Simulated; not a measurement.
Structure from Materials Project entry mp-4541 (possibly hypothetical), not relaxed further.

NaCuO2: DFT, r2SCAN, all-electron LAPW, scalar-relativistic.

Command: `dft run input.yaml --threads 1 --pin off --max-ram 3072MiB --backend cpu --events-out ev --progress --plain --runs-dir out` The run took about 110 s on 1 thread of a shared machine.

```yaml
crystal:
  lattice:
    - [3.1739775995, -1.36816583, 0.0]
    - [3.1739775995, 1.36816583, 0.0]
    - [-3.0666201464, 0.0, 5.2166264412]
  atoms:
    - { symbol: Na, position: [0.0, 0.0, 0.5] }
    - { symbol: Cu, position: [0.0, 0.0, 0.0] }
    - { symbol: O, position: [0.5690369, 0.5690369, 0.22804405] }
    - { symbol: O, position: [0.4309631, 0.4309631, 0.77195595] }
kpoints:
  mp_grid: { grid: [10, 10, 5] }
  band_path:
    path:
      - [0.0, 0.0, 0.0]
      - [-0.3125053533, 0.3125053533, 0.0]
      - [-0.6874946467, -0.3125053533, 0.0]
      - [-0.5, -0.5, 0.0]
      - [0.0, 0.0, 0.0]
      - [-0.5, -0.5, 0.5]
      - [-0.7207241718, -0.2792758282, 0.5]
      - [-0.2792758282, 0.2792758282, 0.5]
      - [0.0, 0.0, 0.5]
    npoints: 8
scf:
  occupations: { method: fermi_dirac, width: 0.02 }
hamiltonian:
  xc: r2scan
  pseudopotentials: { kind: all_electron, lapw: { basis_error: 0.001 } }
output:
  forces: true
  stress: true
  eigenvalues: true
  populations: true
  dos: { projected: true, de: 0.2, e_range: [-14, 8] }
```

Output:

```
Na: projections on atomic orbitals take those of the free atom 1s2 2s2 2p6 3s1, of charge +0.00 (hamiltonian.pseudopotentials.projection_atoms)
Cu: projections on atomic orbitals take those of the free atom 1s2 2s2 2p6 3s2 3p6 3d10 4s1, of charge +0.00 (hamiltonian.pseudopotentials.projection_atoms)
O: projections on atomic orbitals take those of the free atom 1s2 2s2 2p4, of charge +0.00 (hamiltonian.pseudopotentials.projection_atoms)
LAPW: plane waves up to 11.483 Å⁻¹, error target 1.0e-3 eV per atom; small_component_spin mean_spin; O in spheres of 0.818 Å, 8 of its electrons in bands, Dirac shells []; Na in spheres of 1.014 Å, 9 of its electrons in bands, Dirac shells []; Cu in spheres of 1.014 Å, 19 of its electrons in bands, Dirac shells []
Engine: dft
Pseudopotentials: kind: all_electron
Pseudopotential: Na, LAPW, valence charge 9, Koelling and Harmon's equation, gaussian nucleus
Pseudopotential: Cu, LAPW, valence charge 19, Koelling and Harmon's equation, gaussian nucleus
Pseudopotential: O, LAPW, valence charge 8, Koelling and Harmon's equation, gaussian nucleus
Functional definition: r2SCAN
  parameter k0 = 0.174
  parameter k1 = 0.065
  parameter a1 = 4.9479
  exchange = r2scan_x(k0 = k0, k1 = k1, a1 = a1)
  correlation = r2scan_c
Crystal: 4 atoms, lattice volume = 45.307 Å³
Basis set: ecut = 502.34868033724746 eV, 1159 PW (Γ), FFT grids on a1−a2, a2, a1+a3, exchange–correlation at level 3
Bands: 27, of which v1, the nominal top of the filled ones, is band 22 counted from 1 (21 counted from 0)
Symmetry: 4 space group operations
Space group: C2/m (ITA 12), of the structure as read, at distance tolerance 3.6e-5 Å
k-points: 141 of 500
Non-local potential: Na, projectors of the file, none
Non-local potential: Cu, projectors of the file, none
Non-local potential: O, projectors of the file, none
Initial density: superposition of atomic densities (chi_scale 0.1, normalization cell, long waves kept (reshape's long-wave potential 0.06 eV rms))
Initial wavefunctions: plane waves of lowest kinetic energy (no species holds an atomic orbital)
Functional: x = r2scan, c = r2scan; τ floored in thin density (d = 2e-4 eV/Å³)
iter 1 solved again at ethr=4.43e-2 eV; its pass at ethr=1.00e-1 eV (dr2=1.95e1 eV) is discarded
SCF iter   1: F=—  HF=-53570.259173 eV  |F-HF|=—  |Δ(HF+E_count)|=         —  Δρ=1.84e-1  dr2=1.95e1  dr2_τ=4.10e1  ethr=4.43e-2  ⟨swp⟩=2.0  Hψ=24584  notcnv=0
preconditioner: auto → Resta (q_TF=auto, 2.715 Å⁻¹)  ε∞=4.0  [insulator: Δε(μ)=1.130 eV  Ē_g=17.485 eV  σ=0.020 eV  W_gap=1.00  n_scr=18 (ndim 8)  ℏωp=30.2 eV  f_vac=0.000  D(μ)=0.00/eV (n_scr^D=0)  ε∞_Penn≈4.0]
SCF iter   2: F=—  HF=-53573.102942 eV  |F-HF|=—  |Δ(HF+E_count)|=    2.84e0  Δρ=1.19e-1  dr2=7.04e0  dr2_τ=1.75e2  ethr=4.43e-2  ⟨swp⟩=3.0  Hψ=12182  notcnv=0
preconditioner: auto → Kerker (q_TF=auto, 2.715 Å⁻¹)  [metal: Δε(μ)=0.001 eV  Ē_g=18.883 eV  σ=0.020 eV  W_gap=0.01  n_scr=18 (ndim 8)  ℏωp=30.2 eV  f_vac=0.024 (ignored in choosing the arm: the first look at the density read no void)  D(μ)=2.69/eV (n_scr^D=30)]
iter 3 solved again at ethr=8.34e-4 eV; its pass at ethr=1.60e-2 eV (dr2=3.67e-1 eV) is discarded
SCF iter   3: F=—  HF=-53562.752898 eV  |F-HF|=—  |Δ(HF+E_count)|=    1.04e1  Δρ=2.70e-2  dr2=3.69e-1  dr2_τ=4.29e0  ethr=8.34e-4  ⟨swp⟩=2.0  Hψ=20264  notcnv=0
SCF iter   4: F=—  HF=-53562.736453 eV  |F-HF|=—  |Δ(HF+E_count)|=         —  Δρ=2.83e-2  dr2=5.49e-1  dr2_τ=3.94e-1  ethr=8.34e-4  ⟨swp⟩=2.2  Hψ=11730  notcnv=0
the basis was enlarged: its passes take 2.0 MiB over the memory plan, 1 of 1 planned eigensolver slots
SCF iter   5: F=—  HF=-53562.663526 eV  |F-HF|=—  |Δ(HF+E_count)|=   7.29e-2  Δρ=6.79e-3  dr2=2.03e-2  dr2_τ=1.49e-1  ethr=8.34e-4  ⟨swp⟩=2.6  Hψ=11531  notcnv=0
SCF iter   6: F=—  HF=-53562.663658 eV  |F-HF|=—  |Δ(HF+E_count)|=   1.33e-4  Δρ=3.30e-3  dr2=4.58e-3  dr2_τ=2.11e-2  ethr=4.62e-5  ⟨swp⟩=2.8  Hψ=11946  notcnv=0
SCF iter   7: F=—  HF=-53562.664678 eV  |F-HF|=—  |Δ(HF+E_count)|=   1.02e-3  Δρ=1.47e-3  dr2=2.56e-3  dr2_τ=2.47e-3  ethr=1.04e-5  ⟨swp⟩=2.0  Hψ=11692  notcnv=0
SCF iter   8: F=—  HF=-53562.664511 eV  |F-HF|=—  |Δ(HF+E_count)|=   1.67e-4  Δρ=1.12e-3  dr2=6.00e-4  dr2_τ=1.40e-3  ethr=5.82e-6  ⟨swp⟩=2.6  Hψ=11662  notcnv=0
SCF iter   9: F=—  HF=-53562.664313 eV  |F-HF|=—  |Δ(HF+E_count)|=   1.99e-4  Δρ=3.85e-4  dr2=1.08e-4  dr2_τ=3.48e-5  ethr=1.36e-6  ⟨swp⟩=2.0  Hψ=10998  notcnv=0
SCF iter  10: F=—  HF=-53562.664292 eV  |F-HF|=—  |Δ(HF+E_count)|=   2.06e-5  Δρ=1.29e-4  dr2=2.03e-5  dr2_τ=1.76e-5  ethr=2.46e-7  ⟨swp⟩=2.0  Hψ=10998  notcnv=0
SCF iter  11: F=—  HF=-53562.664286 eV  |F-HF|=—  |Δ(HF+E_count)|=   6.45e-6  Δρ=4.74e-5  dr2=4.10e-6  dr2_τ=6.09e-6  ethr=4.62e-8  ⟨swp⟩=2.0  Hψ=11004  notcnv=0
SCF iter  12: F=—  HF=-53562.664285 eV  |F-HF|=—  |Δ(HF+E_count)|=   1.06e-6  Δρ=2.78e-5  dr2=8.03e-7  dr2_τ=3.56e-7  ethr=9.31e-9  ⟨swp⟩=2.8  Hψ=11176  notcnv=0
SCF iter  13: F=—  HF=-53562.664284 eV  |F-HF|=—  |Δ(HF+E_count)|=   6.21e-8  Δρ=1.41e-5  dr2=1.78e-7  dr2_τ=1.44e-6  ethr=1.82e-9  ⟨swp⟩=2.0  Hψ=11003  notcnv=0
SCF iter  14: F=—  HF=-53562.664284 eV  |F-HF|=—  |Δ(HF+E_count)|=   8.09e-8  Δρ=6.54e-6  dr2=1.90e-8  dr2_τ=1.53e-7  ethr=4.05e-10  ⟨swp⟩=2.0  Hψ=10998  notcnv=0
SCF iter  15: F=-53562.664284 eV  HF=-53562.664284 eV  |F-HF|=1.06e-9  |Δ(HF+E_count)|=   1.78e-9  Δρ=2.24e-6  dr2=3.09e-9  dr2_τ=8.88e-9  ethr=4.32e-11  ⟨swp⟩=2.0  Hψ=10998  notcnv=0
SCF 1 converged in 15 iterations: F = -53562.664284 eV  dr2 = 3.09e-9
NSCF: frozen V_eff on 65 k-points
SCF converged after 15 iterations
Free energy (F): -53562.664284 eV
Harris-Foulkes:  -53562.664284 eV  (|F-HF|=1.06e-9)
Internal energy: -53562.664284 eV  (E = F + TS)
E sigma→0 (E₀):  -53562.664284 eV
Fermi energy:    6.828489 eV
--- Per-component energies (eV) ---
  E_band       = -2796.022836
  E_kinetic    = 54331.702208
  E_xc         = -2710.616061
  E_electrostatic = -105183.750432  (all electrons and nuclei)
  E_smearing   = -0.000000  (= −TS)
  E_closure    = 0.000000  (closes the sum)
  Σ components = -53562.664284   (vs F -53562.664284, Δ=0.00e0)
  Basis errors (estimates in eV, not in F): energy 5.0e-4 per atom: plane waves 4.4e-4 (2.5e-4 summed), levels above the bands 1.0e-273, relativity 6.0e-8, radial functions 5.8e-5, core shells 4.9e-8; eigenvalues (radial functions only) 4.5e-6; not estimated: angular momenta, meshes, grids; target (lapw.basis_error) 1.0e-3; muffin-tin radii O 0.818 Å, Na 1.014 Å, Cu 1.014 Å
--- Forces (eV/Å), atoms counted from 1 ---
  atom   1  Na     0.00000000     0.00000000     0.00000000
  atom   2  Cu     0.00000000     0.00000000     0.00000000
  atom   3  O      0.00651172     0.00000000    -0.09060508
  atom   4  O     -0.00651172     0.00000000     0.09060508
  max |Σ_I F_I| component: 0.00e0 eV/Å
--- Stress (GPa, compression-positive) ---
        0.540049       0.000000      -0.050270
        0.000000      -0.825145       0.000000
       -0.050270       0.000000      -0.034807
  P = ⅓ Tr σ = -0.1066 GPa (-1.066 kbar)
--- Band table (eV; the first three rows and the last of 141) ---
  k-point 0: bands = ["-503.7203", "-503.7203", "-110.4462", "-66.5346", "-66.5220", "-65.6184", "-45.3829", "-15.8837", "-15.7554", "-15.7222", "-12.8213", "-11.3853", "0.1649", "1.1076", "2.7263", "3.5966", "3.9058", "4.4047", "4.5865", "5.0028", "5.4300", "6.2975", "8.6001", "11.1196", "15.3581", "17.3190", "21.5371"]
  k-point 1: bands = ["-503.7203", "-503.7203", "-110.4462", "-66.5346", "-66.5220", "-65.6184", "-45.3829", "-15.8914", "-15.7554", "-15.7222", "-12.7463", "-11.4723", "0.3324", "1.1151", "2.7381", "3.6067", "3.9059", "4.3292", "4.5915", "4.9711", "5.1214", "6.3337", "8.6345", "11.5085", "14.7802", "17.9273", "21.0723"]
  k-point 2: bands = ["-503.7203", "-503.7203", "-110.4462", "-66.5346", "-66.5220", "-65.6184", "-45.3829", "-15.9036", "-15.7555", "-15.7223", "-12.5991", "-11.6387", "0.6425", "1.1274", "2.7646", "3.6509", "3.9060", "4.0596", "4.6039", "4.7410", "4.9207", "6.3766", "8.6894", "12.3034", "13.8799", "18.6872", "21.1196"]
  k-point 140: bands = ["-503.7203", "-503.7203", "-110.4462", "-66.5347", "-66.5219", "-65.6196", "-45.3789", "-15.9352", "-15.7988", "-15.7295", "-12.4590", "-11.3899", "0.4412", "1.0841", "2.1590", "2.3201", "3.8780", "4.0067", "4.8552", "5.1102", "5.2413", "5.9557", "8.5823", "13.7552", "15.7656", "16.5915", "19.7239"]
--- Löwdin populations: 4 sites ---
  site symbol       q [e]
     0     Na     10.2571
     1     Cu     27.6609
     2      O      8.9416
     3      O      8.9416
  spilling = 0.003548 (of n_electrons = 56.000000)
```

populations.tsv:

```
# site	symbol	l	j	q
# orbitals = lowdin
# n_electrons = 56.000000
# spilling = 0.003548
# projection_atom_Na: 1s2 2s2 2p6 3s1
# projection_atom_Cu: 1s2 2s2 2p6 3s2 3p6 3d10 4s1
# projection_atom_O: 1s2 2s2 2p4
0	Na	0_1S	-	1.999818
0	Na	0_2S	-	1.979529
0	Na	0_3S	-	0.282482
0	Na	1_2P	-	5.995315
1	Cu	0_1S	-	1.999990
1	Cu	0_2S	-	1.999485
1	Cu	0_3S	-	1.985430
1	Cu	0_4S	-	0.543019
1	Cu	1_2P	-	5.999991
1	Cu	1_3P	-	5.998224
1	Cu	2_3D	-	9.134781
2	O	0_1S	-	1.998842
2	O	0_2S	-	1.842494
2	O	1_2P	-	5.100278
3	O	0_1S	-	1.998842
3	O	0_2S	-	1.842494
3	O	1_2P	-	5.100278
```
